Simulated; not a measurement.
Crystal: BeSe.

```
Se Be
1.0
     0.00000    2.53500    2.53500
     2.53500    0.00000    2.53500
     2.53500    2.53500    0.00000
Se Be
1 1
Cartesian
  3.8025 3.8025 3.8025
  0.0000 0.0000 0.0000
```

* Program: an electronic-structure code
* Task: relaxation of cell and atoms
* Functional: PBEsol
* Potentials or basis: all-electron LAPW, scalar-relativistic
* Basis error allowed: 0.001 eV/atom
* k mesh: 9 × 9 × 9
* Occupations: fermi-dirac, width 0.05 eV
* Spin: no spin polarisation

At the start: volume 16.29 Å³/atom.

Q: Where does the relaxation end?

A: Over 4 steps the energy falls by 5.1 meV/atom and the volume is 16.86 Å³/atom (+3.5 %); space group F-43m (No. 216, to 0.05 Å).

Step by step:
```tsv
step	energy change (eV)	largest force (eV/Å)	volume (Å³)
1	0.0000	0.0000	32.58
2	-0.0096	0.0000	33.45
3	-0.0102	0.0000	33.71
4	-0.0102	0.0000	33.71
```

Final structure:
```xyz
2
Lattice="0.0000 2.5640 2.5640 2.5640 0.0000 2.5640 2.5640 2.5640 0.0000" Properties=species:S:1:pos:R:3 pbc="T T T"
Se    3.8459    3.8459    3.8459
Be    0.0000    0.0000    0.0000
```

Time and hardware: the PBEsol cell relaxation behind this (2 atoms in its input) took 34 s of wall time on one thread of Arm Neoverse N1, with a peak memory of 0.26 GiB. The host was shared, so the time is rough. The program was a development build.
